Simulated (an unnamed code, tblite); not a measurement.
# HgI2 with GFN2-xTB from a Python script

These are simulated results from tblite 0.8.0, not measurements. The cell began as a measured structure and was relaxed with r2SCAN+rVV10 in plane waves (unnamed code). All runs are without spin polarisation.

The symmetry is Cmc2_1 (No. 36, orthorhombic); a = 4.594 Å, b = 7.444 Å, c = 13.772 Å in the conventional setting, 39.24 Å³ an atom. Hg is surrounded by 2 I at 2.66 Å; I is surrounded by 1 Hg at 2.66 Å.

tblite solves periodic systems at the zone centre alone, so the script builds a cluster of 2×2×1 conventional cells (48 atoms), which folds in a coarse mesh of k points.

Input script:

```python
import json
from ase import Atoms
from ase.build import make_supercell
from ase.units import Bohr, GPa, Hartree
from tblite.interface import Calculator

atoms = Atoms(['Hg', 'Hg', 'I', 'I', 'I', 'I'],
              cell=[[2.29685267, -3.72181954, 0.0], [2.29685267, 3.72181954, 0.0], [0.0, 0.0, 13.7722817]],
              scaled_positions=[[0.347137773, 0.652862227, 0.996007386], [0.652862227, 0.347137773, 0.496007386], [0.08843902, 0.91156098, 0.862534888], [0.91156098, 0.08843902, 0.362534888], [0.605036545, 0.394963455, 0.129657726], [0.394963455, 0.605036545, 0.629657726]],
              pbc=True)
cluster = make_supercell(atoms, [[2, 2, 0], [2, -2, 0], [0, 0, -1]])
calc = Calculator('GFN2-xTB', cluster.numbers, cluster.positions / Bohr, lattice=cluster.cell[:] / Bohr, periodic=cluster.pbc)
calc.set('temperature', 0.02 / Hartree)
calc.set('max-iter', 150)
res = calc.singlepoint()
levels = res.get('orbital-energies') * Hartree
nv = round(res.get('orbital-occupations').sum() / 2)
cells = len(cluster) // len(atoms)
out = {'energy_per_cell': res.get('energy') * Hartree / cells, 'homo': levels[nv - 1], 'lumo': levels[nv],
       'stress': (-res.get('virial') * Hartree / cluster.get_volume() / GPa).tolist(), 'charges': res.get('charges')[:len(atoms)].tolist(), 'electrons': 2 * nv / cells}
json.dump(out, open('results.json', 'w'))
for key, value in out.items():
    print(key, value)
```

Command: `python run.py`.

Output:

```
------------------------------------------------------------
  cycle        total energy    energy error   density error
------------------------------------------------------------
      1     -134.8318059515  -1.3502783E+02   3.8806484E-01
      2     -136.5592882997  -1.7274823E+00   3.7177302E-01
      3     -136.5919105287  -3.2622229E-02   2.8138256E-01
      4     -136.6246381709  -3.2727642E-02   7.5011299E-02
      5     -136.6372029608  -1.2564790E-02   3.5974522E-02
      6     -136.6399285906  -2.7256298E-03   3.4334142E-02
      7     -136.6493927605  -9.4641699E-03   3.3524720E-02
      8     -136.6617551655  -1.2362405E-02   2.9364334E-02
      9     -136.6633811353  -1.6259698E-03   2.8400001E-02
     10     -136.6656038969  -2.2227616E-03   2.3714731E-02
     11     -136.6711448733  -5.5409764E-03   1.7526089E-02
     12     -136.6715440720  -3.9919874E-04   1.7246247E-02
     13     -136.6658822626   5.6618095E-03   1.9617048E-02
     14     -136.6618314442   4.0508183E-03   1.2253287E-02
     15     -136.6620027577  -1.7131346E-04   6.8834878E-03
     16     -136.6621754864  -1.7272874E-04   6.7682751E-03
     17     -136.6622686907  -9.3204310E-05   4.0773246E-03
     18     -136.6623599597  -9.1269010E-05   3.2669077E-03
     19     -136.6624215171  -6.1557385E-05   3.1844286E-03
     20     -136.6628357548  -4.1423770E-04   3.0551789E-03
     21     -136.6657264533  -2.8906985E-03   2.7536185E-03
     22     -136.6672616010  -1.5351477E-03   2.6614473E-03
     23     -136.6689954998  -1.7338989E-03   4.3231341E-03
     24     -136.6689377223   5.7777526E-05   1.5475588E-03
     25     -136.6688270440   1.1067832E-04   8.9602177E-03
     26     -136.6690839313  -2.5688731E-04   1.2977895E-03
     27     -136.6690821035   1.8278196E-06   1.5130776E-03
     28     -136.6690611374   2.0966050E-05   2.4547091E-03
     29     -136.6690685190  -7.3815907E-06   2.7223522E-03
     30     -136.6691081835  -3.9664477E-05   3.9487020E-04
     31     -136.6690876225   2.0560984E-05   2.0979493E-03
     32     -136.6690990234  -1.1400913E-05   1.3562998E-03
     33     -136.6691080631  -9.0397169E-06   3.1437842E-04
     34     -136.6691086035  -5.4042360E-07   1.7104677E-04
     35     -136.6691086345  -3.0926316E-08   1.0219015E-04
     36     -136.6691087367  -1.0219472E-07   1.9047643E-05
------------------------------------------------------------

energy_per_cell -464.8694844299387
homo -10.273059329991277
lumo -7.986773909148708
stress [[0.11997233402634488, -4.560183377936513e-12, 5.717198046218073e-11], [-4.560220284155052e-12, 1.7805404500951192, -7.021623949494301e-07], [5.717194795732062e-11, -7.021623948686298e-07, 0.8234149993599024]]
charges [0.22741910502587848, 0.22741892253070928, -0.10417200015252279, -0.10416670708682546, -0.12324900144099585, -0.12325336386802106]
electrons 32.0
```

The cycle table is in hartree for the whole cluster, and the lines after it are in eV (the energy for one cell). The printed stress is in GPa and positive in compression, and the pressure is its mean diagonal.

GFN2-xTB gives a gap of 2.29 eV. On the same cell, plane-wave PBE (unnamed code, 6×6×2 k points and the special points) gives a gap of 1.82 eV and r2SCAN a gap of 2.10 eV; on shared hosts these took about 34 and 71 core-seconds on the 6-atom cell. Spin-orbit coupling, left out in all these runs, can cut or reorder the gap by tenths of an eV, up to about 1 eV with Pb or Bi. xTB was fitted to molecules, so gaps, charges and pressures of solids can be far off, and the gap also depends on the size of the cluster.

The same script was run on cells scaled at fixed shape and fractional coordinates:

```tsv
volume (Å³/atom)	energy (meV/atom)	pressure (GPa, positive in compression)	gap (eV)
34.53	123.7	6.29	2.49
36.89	50.3	3.84	2.45
39.24	0.0	0.91	2.29
41.60	-18.3	0.83	2.24
43.95	-23.4	-0.15	2.13
```

The pressure crosses zero near 43.6 Å³/atom, but the curve is too rough for a fit.

xTB was fitted mostly to molecules, and a small cluster samples few k points, so gaps, pressures and kinks along a curve can be far from a solid's.

Spin-orbit coupling is left out; in compounds of Pb, Bi, Tl or Hg it can lower a gap by up to about 1 eV, split its edges or invert the bands.
